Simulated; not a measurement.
Crystal: SrCo2As2.

```xyz
5
Lattice="-1.9908 1.9908 5.7244 1.9908 -1.9908 5.7244 1.9908 1.9908 -5.7244" Properties=species:S:1:pos:R:3 pbc="T T T"
Sr    0.0000    0.0000    0.0000
As    0.0000    0.0000    7.4262
As    0.0000    0.0000    4.0226
Co    1.9908    0.0000    2.8622
Co    0.0000    1.9908    2.8622
```

The cell is a database's computed one.

```yaml
Program: an electronic-structure code
Task: relaxation of cell and atoms
Functional: revPBE
Potentials_or_basis: built-in PAW
Cutoff: "420 eV (not typed: the program's choice for these potentials)"
k_mesh: 9 × 9 × 9
Occupations: fermi-dirac, width 0.05 eV
Spin: collinear spin, ferromagnetic start
Starting_moments: "[0.0, 0.0, 0.0, 2.0, 2.0] μB"
```

At the start: volume 18.15 Å³/atom.

**Question.** Where does the relaxation end?

**Answer.** It ends after 6 steps and the volume is 18.80 Å³/atom (+3.6 %); space group I4/mmm (No. 139, to 0.05 Å); moment 1.08 μB per cell.

Step by step:
```csv
step,energy change (eV),largest force (eV/Å),volume (Å³)
1,0.0000,0.6508,90.75
2,-0.0486,0.3012,93.32
3,-0.0570,0.0423,93.69
4,-0.0573,0.0003,94.05
5,-0.0573,0.0004,94.01
6,-0.0584,0.0001,94.01
```

Final structure:
```xyz
5
Lattice="-2.0028 2.0028 5.8594 2.0028 -2.0028 5.8594 2.0028 2.0028 -5.8594" Properties=species:S:1:pos:R:3 pbc="T T T"
Sr    0.0000    0.0000    0.0000
As    0.0000    0.0000    7.5744
As    0.0000    0.0000    4.1443
Co    2.0028    0.0000    2.9297
Co    0.0000    2.0028    2.9297
```

Caveat: the plane-wave basis is chosen anew once the cell has moved, so the energies of steps on either side of that aren't comparable; the PAW data sets come from PBE, with cores solved anew for the run's functional, which leaves a small shift of forces and pressure.

Timing: the revPBE cell relaxation behind this (5 atoms in its input) took 67 s of wall time on 2 threads of Intel Xeon 6975P-C (Granite Rapids), with a peak memory of 0.77 GiB. The command was `dft run input.yaml --threads 2 --pin off --max-ram 5632MiB --backend cpu --events-out ev --progress --plain --runs-dir out`. The host was shared with other jobs. The program was a development build.
